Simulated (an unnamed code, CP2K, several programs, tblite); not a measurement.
Energy against volume for a 10-atom cell of CdTiO3 started from a crystallographic database, at fixed shape and fractional coordinates, computed by several methods (PBE and r2SCAN, where shown, with plane waves in the unnamed code); the cell shown is that of r2SCAN. With free coordinates or axes held, a curve is too stiff, and on another method's shape its minimum isn't the method's own volume. It is trigonal, R-3 (No. 148); a = 5.248 Å, c = 14.868 Å in the conventional setting, 11.82 Å³ an atom. Ti is surrounded by 6 O at 1.88–2.09 Å; Cd is surrounded by 6 O at 2.22–2.41 Å; O is surrounded by 2 Ti at 1.88–2.09 Å and 2 Cd at 2.22–2.41 Å. No spin polarisation and no zero-point or thermal motion. Energies count from each curve's lowest point; fits are third-order Birch-Murnaghan.

```cif
data_structure
_symmetry_space_group_name_H-M 'P 1'
_symmetry_Int_Tables_number 1
_cell_length_a 5.8086
_cell_length_b 5.8086
_cell_length_c 5.8086
_cell_angle_alpha 53.706
_cell_angle_beta 53.706
_cell_angle_gamma 53.706
_cell_volume 118.19
loop_
_atom_site_label
_atom_site_type_symbol
_atom_site_fract_x
_atom_site_fract_y
_atom_site_fract_z
_atom_site_occupancy
Ti1 Ti 0.85057 0.85057 0.85057 1
Ti2 Ti 0.14943 0.14943 0.14943 1
Cd1 Cd 0.63688 0.63688 0.63688 1
Cd2 Cd 0.36312 0.36312 0.36312 1
O1 O 0.80437 0.03622 0.43694 1
O2 O 0.03622 0.43694 0.80437 1
O3 O 0.43694 0.80437 0.03622 1
O4 O 0.19563 0.96378 0.56306 1
O5 O 0.96378 0.56306 0.19563 1
O6 O 0.56306 0.19563 0.96378 1
```

light PBE (260 eV, its own mesh), on the shape of the cell shown:

| V (Å³/atom) | E (meV/atom) |
| --- | --- |
| 10.873 | 106.09 |
| 11.346 | 83.04 |
| 11.819 | 0.00 |
| 12.292 | 99.61 |
| 12.764 | 88.71 |
| 13.237 | 123.62 |

The points scatter about a smooth fit, as a low cutoff and a light mesh can make them, so no fit is quoted.

PBE/SZV (CP2K), on the shape of the cell shown:
```
V (Å³/atom)  E (meV/atom)
     10.401        245.96
     11.110         90.99
     11.819         16.35
     12.528          0.00
     13.237         26.41
```
V₀ = 12.41 Å³ an atom and B₀ = 176 GPa.

r2SCAN, on the shape of its own relaxed cell:
```
V (Å³/atom)  E (meV/atom)
     11.110         28.79
     11.464          6.78
     11.819          0.00
     12.173          6.20
     12.528         23.45
```
V₀ = 11.82 Å³ an atom and B₀ = 195 GPa.

GFN2-xTB (tblite), on the shape of the cell shown, as a cluster of 120 atoms at the zone centre:
```
V (Å³/atom)  E (meV/atom)
     10.401          0.00
     11.110         29.11
     11.819         77.53
     12.528        139.21
     13.237        209.29
```
This method gives a far smaller gap than DFT, or none.
The lowest point is an end point, so the minimum isn't bracketed.

GFN1-xTB (tblite), on the shape of the cell shown, as a cluster of 120 atoms at the zone centre:
```csv
V (Å³/atom),E (meV/atom)
10.401,54.16
11.110,11.99
11.819,0.00
12.528,10.21
13.237,37.01
```
This method gives a far smaller gap than DFT, or none.
V₀ = 11.81 Å³ an atom and B₀ = 83 GPa.

The runs are scalar-relativistic, without spin-orbit coupling.

Wall-clock times, where recorded: PBE single point in the unnamed code (6 runs, 10 atoms), 1 to 1.9 s each on 2 threads; r2SCAN single point in the unnamed code (5 runs, 10 atoms), 20 to 23 s each on 2 threads. They ran on Arm Neoverse V1. The hosts were shared, and the unnamed code was a development build.
